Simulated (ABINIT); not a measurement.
# EuS (Fm-3m) in ABINIT: reference runs

Aim: a first look at EuS with PBEsol, on the cell as given.

Everything below comes from runs of ABINIT 10.8.3 (patched build). Logs are shortened: lines on timing, memory, paths and dates and some standing lists are left out, and cuts for length are marked. The log counts tension as positive stress, the text compression.

**Measured values to compare with.**

From “Crystal-field mediated electronic transitions of EuS up to 35 GPa”, 2022, pmc:8786971, for a powder of EuS at 300 K: band gap 1.72 eV (optical).

How close the calculation comes is told below.

### Step 1. Starting point

It takes space group Fm-3m (No. 225, cubic). The conventional cell has a = 5.957 Å, b = 5.957 Å, c = 5.957 Å, α = 90.00°, β = 90.00°, γ = 90.00°. Eu (site symmetry m-3m) has 6 S at 2.98 Å as nearest neighbours. S (site symmetry m-3m) has 6 Eu at 2.98 Å as nearest neighbours.

### Step 2. Single point, PBEsol, collinear spin, ferromagnetic start

File run.abi:

```
# Pseudopotentials
pp_dirpath "./"
pseudos "Eu.GGA_PBE-JTH.xml, S.GGA_PBE-JTH.xml"

# Structure
acell 3*1.0 Angstrom
rprim
     0.0000000000     2.9785000000     2.9785000000
     2.9785000000     0.0000000000     2.9785000000
     2.9785000000     2.9785000000     0.0000000000
ntypat 2
znucl 63 16
natom 2
typat 1 2
xcart
     0.0000000000     0.0000000000     0.0000000000
     2.9785000000     2.9785000000     2.9785000000 Angstrom

# Plane-wave basis
ecut 20.0
pawecutdg 40.0
pawxcdev 0

# k points
kptopt 1
ngkpt 8 8 8
nshiftk 1
shiftk 0.0 0.0 0.0

# Exchange and correlation
ixc -116133

# Bands and occupations
nband 21
occopt 3
tsmear 0.05 eV

# Spin
nsppol 2
spinat
     0.0000000000     0.0000000000     7.0000000000
     0.0000000000     0.0000000000     0.0000000000

# SCF cycle
nstep 100
tolvrs 1.0e-9

# Output
iomode 3
prtwf 0
prtden 0
prteig 0
prtebands 0
enunit 1
```

Potentials or basis: JTH PAW PBE v2.0.

Run with:

```console
$ mpirun --bind-to none -np 4 abinit run.abi > log 2>&1
```

run.abo:

```text
.Version 10.8.3 of ABINIT
 Symmetries : space group Fm -3 m (#225); Bravais cF (face-center cubic)
================================================================================
 Values of the parameters that define the memory need of the present run
     intxc =       0    ionmov =       0      iscf =      17    lmnmax =      32
     lnmax =       8     mgfft =      36  mpssoang =       4    mqgrid =    3001
     natom =       2  nloc_mem =       2    nspden =       2   nspinor =       1
    nsppol =       2      nsym =      48    n1xccc =       1    ntypat =       2
    occopt =       3   xclevel =       2
       mpw =        1540          nfft =       46656          nkpt =          29
Pmy_natom=         1
 PAW method is used; the additional fine FFT grid is defined by:
   mgfftf=        48    nfftf =    110592
================================================================================
================================================================================

--------------------------------------------------------------------------------
------------- Echo of variables that govern the present computation ------------
--------------------------------------------------------------------------------
 -outvars: echo values of preprocessed input variables --------
            acell      1.8897261259E+00  1.8897261259E+00  1.8897261259E+00 Bohr
              amu      1.51965000E+02  3.20660000E+01
             ecut      2.00000000E+01 Hartree
           enunit           1
              ixc     -116133
         kptrlatt        8    0    0      0    8    0      0    0    8
          kptrlen      6.36797657E+01
            natom           2
            nband          21
            ngfft          36      36      36
          ngfftdg          48      48      48
             nkpt          29
           nspden           2
           nsppol           2
            nstep         100
             nsym          48
           ntypat           2
           occopt           3
        pawecutdg      4.00000000E+01 Hartree
         pawxcdev           0
           prtden           0
        prtebands           0
           prteig           0
            prtwf           0
            rprim      0.0000000000E+00  2.9785000000E+00  2.9785000000E+00
                       2.9785000000E+00  0.0000000000E+00  2.9785000000E+00
                       2.9785000000E+00  2.9785000000E+00  0.0000000000E+00
          spgroup         225
           spinat      0.0000000000E+00  0.0000000000E+00  7.0000000000E+00
                       0.0000000000E+00  0.0000000000E+00  0.0000000000E+00
           tolvrs      1.00000000E-09
           tsmear      1.83746611E-03 Hartree
            typat      1  2
           useylm           1
           xangst      0.0000000000E+00  0.0000000000E+00  0.0000000000E+00
                       2.9785000000E+00  2.9785000000E+00  2.9785000000E+00
            xcart      0.0000000000E+00  0.0000000000E+00  0.0000000000E+00
                       5.6285492660E+00  5.6285492660E+00  5.6285492660E+00
             xred      0.0000000000E+00  0.0000000000E+00  0.0000000000E+00
                       5.0000000000E-01  5.0000000000E-01  5.0000000000E-01
            znucl       63.00000   16.00000

================================================================================

 chkinp: Checking input parameters for consistency.

================================================================================
== DATASET  1 ==================================================================

--- !DatasetInfo
iteration_state: {dtset: 1, }
dimensions: {natom: 2, nkpt: 29, mband: 21, nsppol: 2, nspinor: 1, nspden: 2, mpw: 1540, }
cutoff_energies: {ecut:  20.0, pawecutdg:  40.0, }
electrons: {nelect:   2.30000000E+01, charge:   0.00000000E+00, occopt:   3.00000000E+00, tsmear:   1.83746611E-03, }
meta: {optdriver: 0, ionmov: 0, optcell: 0, iscf: 17, paral_kgb: 0, }
...

 Real(R)+Recip(G) space primitive vectors, cartesian coordinates (Bohr,Bohr^-1):
 R(1)=  0.0000000  5.6285493  5.6285493  G(1)= -0.0888328  0.0888328  0.0888328
 R(2)=  5.6285493  0.0000000  5.6285493  G(2)=  0.0888328 -0.0888328  0.0888328
 R(3)=  5.6285493  5.6285493  0.0000000  G(3)=  0.0888328  0.0888328 -0.0888328
 Unit cell volume ucvol=  3.5663126E+02 bohr^3
 Angles (23,13,12)=  6.00000000E+01  6.00000000E+01  6.00000000E+01 degrees

 Coarse grid specifications (used for wave-functions):

 getcut: wavevector=  0.0000  0.0000  0.0000  ngfft=  36  36  36
         ecut(hartree)=     20.000   => boxcut(ratio)=   2.24652

 getcut : COMMENT -
  Note that boxcut > 2.2 ; recall that boxcut=Gcut(box)/Gcut(sphere) = 2
  is sufficient for exact treatment of convolution.
  Such a large boxcut is a waste : you could raise ecut
  e.g. ecut=   25.234332 Hartrees makes boxcut=2

 Fine grid specifications (used for densities):

 getcut: wavevector=  0.0000  0.0000  0.0000  ngfft=  48  48  48
         ecut(hartree)=     40.000   => boxcut(ratio)=   2.11804

--- Pseudopotential description ------------------------------------------------
- pspini: atom type   1  psp file is ./Eu.GGA_PBE-JTH.xml
 Pseudopotential format is: paw10
 basis_size (lnmax)=  8 (lmn_size= 32), orbitals=   0   0   1   1   2   2   3   3
 Spheres core radius: rc_sph= 2.52170005
 Shapefunction is SIN type: shapef(r)=[sin(pi*r/rshp)/(pi*r/rshp)]**2
 Radius for shape functions =  2.30830346
 Compensation charge density is not taken into account in XC energy/potential

- pspini: atom type   2  psp file is ./S.GGA_PBE-JTH.xml
 Pseudopotential format is: paw10
 basis_size (lnmax)=  4 (lmn_size=  8), orbitals=   0   0   1   1
 Spheres core radius: rc_sph= 1.90380259
 Shapefunction is SIN type: shapef(r)=[sin(pi*r/rshp)/(pi*r/rshp)]**2
 Radius for shape functions =  1.40128485
 Compensation charge density is not taken into account in XC energy/potential

   1.93294242E+03                                ecore*ucvol(ha*bohr**3)
--------------------------------------------------------------------------------

================================================================================

--- !BeginCycle
iteration_state: {dtset: 1, }
solver: {iscf: 17, nstep: 100, nline: 4, wfoptalg: 10, }
tolerances: {tolvrs: 1.00E-09, }
...

     iter   Etot(hartree)      deltaE(h)  residm     nres2   difmagsph maxmagsph
 ETOT  1  -111.12289171911    -1.111E+02 1.142E+00 7.970E+02 1.003E+00 1.003E+00
 ETOT  2  -126.26559083666    -1.514E+01 8.221E-01 3.702E+03 2.953E-01 7.082E-01
 ETOT  3  -109.54443309522     1.672E+01 1.792E-01 1.785E+03 7.124E-01 5.222E-01
 ETOT  4  -111.62675289371    -2.082E+00 1.499E+01 1.310E+03 4.336E-01 8.857E-02
 ETOT  5  -106.52735222173     5.099E+00 4.545E+00 2.592E+02 5.140E-01 4.706E-01
 ETOT  6  -107.63811566314    -1.111E+00 4.199E-01 1.048E+03 4.006E-02 4.880E-01
 ETOT  7  -108.93526246261    -1.297E+00 5.052E-01 1.268E+03 1.566E-01 3.314E-01
 ETOT  8  -112.93391816246    -3.999E+00 9.977E-01 1.723E+03 2.255E-01 2.636E-01
 ETOT  9  -115.47467954089    -2.541E+00 4.013E+00 2.027E+03 1.684E-01 2.526E-01
 ETOT 10  -106.91122371818     8.563E+00 1.333E+00 6.947E+02 1.197E+00 1.260E+00
[... 53 further cycles ...]
 ETOT 64  -106.73460013364    -6.670E-06 8.817E-05 8.081E-03 3.492E-02 1.319E+00
 ETOT 65  -106.73458705872     1.307E-05 1.758E-04 8.710E-04 1.251E-02 1.306E+00
 ETOT 66  -106.73458844552    -1.387E-06 6.205E-05 1.365E-04 1.926E-03 1.304E+00
 ETOT 67  -106.73458869770    -2.522E-07 5.662E-05 7.697E-05 1.532E-03 1.303E+00
 ETOT 68  -106.73458856611     1.316E-07 4.934E-05 7.918E-07 1.509E-03 1.304E+00
 ETOT 69  -106.73458857310    -6.997E-09 7.599E-05 2.605E-07 2.087E-04 1.304E+00
 ETOT 70  -106.73458857356    -4.525E-10 3.538E-05 1.351E-08 5.782E-05 1.304E+00
 ETOT 71  -106.73458857371    -1.573E-10 9.516E-05 2.023E-09 1.002E-05 1.304E+00
 ETOT 72  -106.73458857374    -2.960E-11 4.120E-05 1.821E-09 1.153E-05 1.304E+00
 ETOT 73  -106.73458857375    -3.197E-12 1.160E-04 9.592E-10 1.692E-06 1.304E+00

 At SCF step   73       nres2   =  9.59E-10 < tolvrs=  1.00E-09 =>converged.

 Cartesian components of stress tensor (hartree/bohr^3)
  sigma(1 1)=  3.03046715E-04  sigma(3 2)=  0.00000000E+00
  sigma(2 2)=  3.03046715E-04  sigma(3 1)=  0.00000000E+00
  sigma(3 3)=  3.03046715E-04  sigma(2 1)=  0.00000000E+00

--- !ResultsGS
iteration_state: {dtset: 1, }
comment   : Summary of ground state results
lattice_vectors:
- [  0.0000000,   5.6285493,   5.6285493, ]
- [  5.6285493,   0.0000000,   5.6285493, ]
- [  5.6285493,   5.6285493,   0.0000000, ]
lattice_lengths: [   7.95997,    7.95997,    7.95997, ]
lattice_angles: [ 60.000,  60.000,  60.000, ] # degrees, (23, 13, 12)
lattice_volume:   3.5663126E+02
convergence: {deltae: -3.197E-12, res2:  9.592E-10, residm:  1.160E-04, diffor: null, }
etotal    :  -1.06734589E+02
entropy   :   0.00000000E+00
fermie    :   1.66505521E-01
cartesian_stress_tensor: # hartree/bohr^3
- [  3.03046715E-04,   0.00000000E+00,   0.00000000E+00, ]
- [  0.00000000E+00,   3.03046715E-04,   0.00000000E+00, ]
- [  0.00000000E+00,   0.00000000E+00,   3.03046715E-04, ]
pressure_GPa:  -8.9159E+00
xred      :
- [  0.0000E+00,   0.0000E+00,   0.0000E+00, Eu]
- [  5.0000E-01,   5.0000E-01,   5.0000E-01,  S]
cartesian_forces: # hartree/bohr
- [ -0.00000000E+00,  -0.00000000E+00,  -0.00000000E+00, ]
- [ -0.00000000E+00,  -0.00000000E+00,  -0.00000000E+00, ]
force_length_stats: {min:   0.00000000E+00, max:   0.00000000E+00, mean:   0.00000000E+00, }
...

 Integrated electronic and magnetization densities in atomic spheres:
 ------------------------------------------------------------------------------------------------------------
 Radius=ratsph(iatom), smearing ratsm=  0.0000. Diff(up-dn)=approximate z local magnetic moment.
    Atom    Radius    up_density   dn_density  Total(up+dn)  Diff(up-dn)
    1 Eu   2.52170     7.895274     6.590879     14.486153     1.304394
    2  S   1.90380     1.754138     1.761131      3.515268    -0.006993
 ------------------------------------------------------------------------------------------------------------
  Sum:                 9.649411     8.352010     18.001421     1.297402
 Total magnetization (from the atomic spheres):                1.297402
 Total magnetization (exact up - dn):                          1.332948

================================================================================

 ----iterations are completed or convergence reached----

 Mean square residual over all n,k,spin=   11.938E-08; max=  11.596E-05
 reduced coordinates (array xred) for    2 atoms
       0.000000000000      0.000000000000      0.000000000000
       0.500000000000      0.500000000000      0.500000000000
 rms dE/dt=  0.0000E+00; max dE/dt=  0.0000E+00; dE/dt below (all hartree)
    1       0.000000000000      0.000000000000      0.000000000000
    2       0.000000000000      0.000000000000      0.000000000000

 cartesian coordinates (angstrom) at end:
    1      0.00000000000000     0.00000000000000     0.00000000000000
    2      2.97850000000000     2.97850000000000     2.97850000000000

 cartesian forces (hartree/bohr) at end:
    1     -0.00000000000000    -0.00000000000000    -0.00000000000000
    2     -0.00000000000000    -0.00000000000000    -0.00000000000000
 frms,max,avg= 0.0000000E+00 0.0000000E+00   0.000E+00  0.000E+00  0.000E+00 h/b

 cartesian forces (eV/Angstrom) at end:
    1     -0.00000000000000    -0.00000000000000    -0.00000000000000
    2     -0.00000000000000    -0.00000000000000    -0.00000000000000
 frms,max,avg= 0.0000000E+00 0.0000000E+00   0.000E+00  0.000E+00  0.000E+00 e/A
 length scales=  1.889726125908  1.889726125908  1.889726125908 bohr
              =  1.000000000000  1.000000000000  1.000000000000 angstroms
 Fermi (or HOMO) energy (eV) =   4.53085   Average Vxc (eV)=  -9.82963
 Eigenvalues (   eV  ) for nkpt=  29  k points, SPIN UP:
 kpt#   1, nband= 21, wtk=  0.00195, kpt=  0.0000  0.0000  0.0000 (reduced coord)
 -37.05540  -15.85068  -15.85068  -15.85068   -9.20526    1.49360    1.49360    1.49360
   3.45281    4.16925    4.16925    4.16925    5.08300    5.24343    5.24343    5.24343
   5.39670    5.39670    5.39670    6.15911    6.15911
 prteigrs : prtvol=0 or 1, do not print more k-points.

 Eigenvalues (   eV  ) for nkpt=  29  k points, SPIN DOWN:
 kpt#   1, nband= 21, wtk=  0.00195, kpt=  0.0000  0.0000  0.0000 (reduced coord)
 -36.48415  -15.42593  -15.42593  -15.42593   -9.20138    1.61065    1.61065    1.61065
   4.45958    4.45958    4.45958    5.18268    5.45185    5.45185    5.45185    5.84791
   6.15487    6.15487    6.15487    6.35293    6.35293
 prteigrs : prtvol=0 or 1, do not print more k-points.

--- !EnergyTerms
iteration_state     : {dtset: 1, }
comment             : Components of total free energy in Hartree
kinetic             :  1.57751477530779E+01
hartree             :  2.62946259132664E+01
xc                  : -9.34273174508619E+00
Ewald energy        : -7.60580391884809E+01
psp_core            :  5.42000272940277E+00
local_psp           : -6.03107812289955E+01
PAW spherical_terms : -8.51128499180158E+00
internal            : -1.06733060758617E+02
'-kT*entropy'       : -1.52532118126329E-03
total_energy        : -1.06734586079798E+02
total_energy_eV     : -2.90439604762230E+03
...

--- !EnergyTermsDC
iteration_state     : {dtset: 1, }
comment             : '"Double-counting" decomposition of free energy'
band_energy         : -5.69213714549568E+00
Ewald energy        : -7.60580391884809E+01
psp_core            :  5.42000272940277E+00
xc_dc               : -2.44252760594188E+01
PAW spherical_terms : -5.97761358857311E+00
internal            : -1.06733063252566E+02
'-kT*entropy'       : -1.52532118126329E-03
total_energy_dc     : -1.06734588573747E+02
total_energy_dc_eV  : -2.90439611548610E+03
...

--- !EnergyTermsWithPAWCore
iteration_state     : {dtset: 1, }
comment             : 'Components of total free energy, including PAW core contributions'
Total energy        : -1.12392467902060E+04
Total energy DC     : -1.12392467926999E+04
Total energy (eV)   : -3.05835485522197E+05
Total energy DC (eV): -3.05835485590061E+05
...

 Cartesian components of stress tensor (hartree/bohr^3)
  sigma(1 1)=  3.03046715E-04  sigma(3 2)=  0.00000000E+00
  sigma(2 2)=  3.03046715E-04  sigma(3 1)=  0.00000000E+00
  sigma(3 3)=  3.03046715E-04  sigma(2 1)=  0.00000000E+00

-Cartesian components of stress tensor (GPa)         [Pressure= -8.9159E+00 GPa]
- sigma(1 1)=  8.91594218E+00  sigma(3 2)=  0.00000000E+00
- sigma(2 2)=  8.91594218E+00  sigma(3 1)=  0.00000000E+00
- sigma(3 3)=  8.91594218E+00  sigma(2 1)=  0.00000000E+00

== END DATASET(S) ==============================================================
================================================================================

 -outvars: echo values of variables after computation  --------
            acell      1.8897261259E+00  1.8897261259E+00  1.8897261259E+00 Bohr
           etotal     -1.0673458857E+02
            fcart     -0.0000000000E+00 -0.0000000000E+00 -0.0000000000E+00
                      -0.0000000000E+00 -0.0000000000E+00 -0.0000000000E+00
            rprim      0.0000000000E+00  2.9785000000E+00  2.9785000000E+00
                       2.9785000000E+00  0.0000000000E+00  2.9785000000E+00
                       2.9785000000E+00  2.9785000000E+00  0.0000000000E+00
           strten      3.0304671523E-04  3.0304671523E-04  3.0304671523E-04
                       0.0000000000E+00  0.0000000000E+00  0.0000000000E+00
           xangst      0.0000000000E+00  0.0000000000E+00  0.0000000000E+00
                       2.9785000000E+00  2.9785000000E+00  2.9785000000E+00
             xred      0.0000000000E+00  0.0000000000E+00  0.0000000000E+00
                       5.0000000000E-01  5.0000000000E-01  5.0000000000E-01
 Calculation completed.
```

It took 2.9 min on 4 MPI ranks of AMD EPYC 7R43 (Zen 3), shared host; peak memory 0.64 GiB.

Results:

```yaml
Free_energy: -2904.3961 eV
Pressure: -8.9 GPa
Band_gap_on_the_k_mesh: none (metal or under the smearing width)
Net_moment: 1.33 μB per cell
Site_moments: Eu +1.30; S -0.01 μB
Valence_electrons_inside_the_program's_atomic_spheres: Eu 14.49; S 3.52
```

Levels at points of the mesh, in eV from the Fermi level:
Spin up:
```csv
k point,band 8,band 9,band 10,band 11,band 12,band 13,band 14,band 15,band 16,band 17
"(0.00, 0.00, 0.00)",-3.04,-1.08,-0.36,-0.36,-0.36,0.55,0.71,0.71,0.71,0.87
"(0.50, 0.00, 0.00)",-4.13,-1.02,-0.79,-0.75,-0.75,0.54,0.54,0.72,2.73,2.99
"(0.50, 0.50, 0.00)",-3.36,-1.06,-0.95,-0.78,-0.63,-0.63,0.59,0.74,0.74,2.74
```
Spin down:
```tsv
k point	band 7	band 8	band 9	band 10	band 11	band 12	band 13	band 14	band 15	band 16
(0.00, 0.00, 0.00)	-2.92	-2.92	-0.07	-0.07	-0.07	0.65	0.92	0.92	0.92	1.32
(0.50, 0.00, 0.00)	-4.10	-4.10	-0.21	-0.21	-0.07	1.02	1.30	1.30	1.53	3.10
(0.50, 0.50, 0.00)	-3.33	-3.33	-0.97	-0.18	-0.05	-0.05	1.26	1.44	1.44	1.57
```

Caveat: the PAW data sets were made with another functional, which shifts forces and pressure a little; spin-orbit coupling is left out, which moves the levels of the heavy elements; the moment fell far below its start of 7 μB, so a state of higher moment may lie lower in energy; a cell with one magnetic atom can't hold antiferromagnetic order, which such compounds often take; without U or exact exchange the f levels are misplaced, which can shift volumes. The state reached can hang on the start; a lower one may exist.

### Step 3. Against experiment

Step 2. Measured gap of EuS: 1.72 eV (optical; 300 K; powder; “Crystal-field mediated electronic transitions of EuS up to 35 GPa”, 2022, pmc:8786971). This calculation gives 0.00 eV (-1.72 eV). So large a miss can be the level of theory's own, or it may mean another phase, state or a wrong row. Spin-orbit coupling on Eu is left out. The value is that of PBEsol on a finite k mesh, which can miss the band edges, without temperature or zero-point motion. Semilocal functionals fall short of measured gaps as a rule. The run's magnetic order (collinear spin, ferromagnetic start) needn't be the measured crystal's.
